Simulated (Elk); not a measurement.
An Elk run on SmO with settings drawn from a wide range, so not all are converged; totals and levels move with the basis, and no second program has checked them. Theory: DFT, AM05, all-electron APW+lo, Dirac cores, scalar-relativistic bands (Elk 11.2.3 with local patches). Elk's input is in atomic units.

Command: `OMP_NUM_THREADS=1 elk`

```
tasks
  0
  110
  115
  15
  10
  21

xctype
  30

rgkmax
  6.5

gmaxvr
  10

lmaxapw
  7

lmaxo
  5

lmaxi
  2

nrmtscf
  2.5

nempty
  12

epspot
  1e-06

epsengy
  0.0001

maxscl
  100

swidth
  0.0005

stype
  3

lradstp
  2

mixtype
  3

hmaxvr
  4

reducebf
  0.5

spinpol
  .true.

tforce
  .true.

sppath
  './'

avec
  0.00000000000 4.75455092956 4.75455092956
  4.75455092956 0.00000000000 4.75455092956
  4.75455092956 4.75455092956 0.00000000000

atoms
  2
  'Sm.in'
  1
  0.000000000000 0.000000000000 0.000000000000   0.000 0.000 -0.200
  'O.in'
  1
  0.500000000000 0.500000000000 0.500000000000   0.000 0.000 0.000

ngridk
  8 8 8

wplot
  120 100 1
  -0.55 0.3

plot1d
  8 30
  0.0000000000 0.0000000000 0.0000000000
  0.5000000000 0.0000000000 0.5000000000
  0.6250000000 0.2500000000 0.6250000000
  0.3750000000 0.3750000000 0.7500000000
  0.0000000000 0.0000000000 0.0000000000
  0.5000000000 0.5000000000 0.5000000000
  0.5000000000 0.2500000000 0.7500000000
  0.5000000000 0.0000000000 0.5000000000
```

Muffin-tin radii in the species files: O 1.71, Sm 2.66 bohr.

The geometry is COD entry 4124663, unchecked; take it as a test cell. It differs from other determinations.

Question: What does the run give?

Answer: It refused before any iteration.
```
Error(init0): requested spin-polarised run with spin-unpolarised
 exchange-correlation functional
```

Time and hardware: the Elk run behind this (2 atoms in its input) lasted 0.02 s of wall time on one thread (processor not recorded).
